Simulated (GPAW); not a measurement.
## YZn in GPAW: convergence with density grid spacing (A)

Input of the first run (density grid spacing (A) 0.24); the others differ in this setting and in those tied to it:

run.py

```python
from ase.dft.bandgap import bandgap
from ase.io import read, write
from ase.units import GPa
from gpaw import GPAW, PW

atoms = read('POSCAR')

calc = GPAW(mode=PW(600),
            h=0.24,
            xc='PBE',
            kpts={'size': (8, 8, 8), 'gamma': True},
            occupations={'name': 'fermi-dirac', 'width': 0.05},
            nbands=22,
            convergence={'density': 1e-05, 'energy': 1e-05},
            maxiter=100,
            txt='gpaw.txt')
atoms.calc = calc
energy = atoms.get_potential_energy()
forces = atoms.get_forces()
stress = atoms.get_stress()
calc.write('gs.gpw')
write('result.traj', atoms)
print(f'Energy: {energy:.6f} eV')
print('Forces (eV/A):')
print(forces.round(4))
print('Stress (GPa):', (stress / GPa).round(3))
print('Fermi level:', round(calc.get_fermi_level(), 4), 'eV')
print(f'Gap: {bandgap(calc)[0]:.4f} eV, direct: {bandgap(calc, direct=True)[0]:.4f} eV')
```

The input POSCAR:

```
YZn
1.0
    3.5600000000      0.0000000000      0.0000000000
    0.0000000000      3.5600000000      0.0000000000
    0.0000000000      0.0000000000      3.5600000000
Y Zn
1 1
Direct
    0.0000000000      0.0000000000      0.0000000000
    0.5000000000      0.5000000000      0.5000000000
```

Potentials or basis: GPAW PAW data sets (gpaw-data 1.2.1), pw.

Launch:

```sh
$ OMP_NUM_THREADS=1 python run.py
```

Hardware: 1 thread of Arm Neoverse V1, on a shared host.

```csv
density grid spacing (A),"energy less the tightest run, at zero smearing (meV/atom)",SCF cycles,CPU time (s),peak memory (GiB)
0.24,-0.45,10,13,0.16
0.2,-0.02,10,18,0.16
0.17,-0.01,10,23,0.16
0.15,-0.01,10,26,0.17
0.13,0.00,10,38,0.19
0.11,0.00,10,71,0.24
0.09,0.00,10,89,0.29
```

Against the tightest run, the energy stays within 1 meV/atom from 0.24 on. The tightest run that finished is the yardstick and may itself not be fully converged.
